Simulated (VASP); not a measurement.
## Ge2Mo: equation of state with PBE

Crystal: Ge2Mo.

```
CELL_PARAMETERS angstrom
-1.66010 1.66010 4.09319
1.66010 -1.66010 4.09319
1.66010 1.66010 -4.09319
ATOMIC_POSITIONS crystal
Mo 0.00000 0.00000 0.00000
Ge 0.33833 0.33833 0.00000
Ge 0.66167 0.66167 0.00000
```

The cell comes from a database or a generator and needn't be the stable form of this composition.

```yaml
Program: VASP 6.6.1
Task: equation of state
Functional: PBE
Potentials_or_basis: VASP PAW PBE potentials, release 64 (Mo_sv, Ge_d)
Cutoff: 520 eV
k_mesh: 11 × 11 × 11
Occupations: fermi-dirac, width 0.05 eV
Spin: no spin polarisation
Further_INCAR_settings: ALGO = Normal; EDIFF = 1e-07; NBANDS = 28
```

```yaml
Equilibrium_volume: 15.42 Å³/atom
Bulk_modulus_at_fixed_shape_and_positions: 163 GPa
Pressure_derivative_of_the_bulk_modulus: 4.7
```

Energy against volume, from the lowest point:
```
volume (Å³/atom)  energy (meV/atom)
          14.138              63.67
          14.439              35.69
          14.740              16.35
          15.041               4.73
          15.341               0.00
          15.642               1.43
          15.943               8.37
```

All runs of the series together: 35 min on 1 thread of Intel(R) Xeon(R) Platinum 8375C CPU @ 2.90GHz (Ice Lake), with other jobs on the host.

Caveat: the cell was scaled at fixed shape and fractional positions, which overstates the stiffness of a crystal with free parameters, most of all of layers and chains.
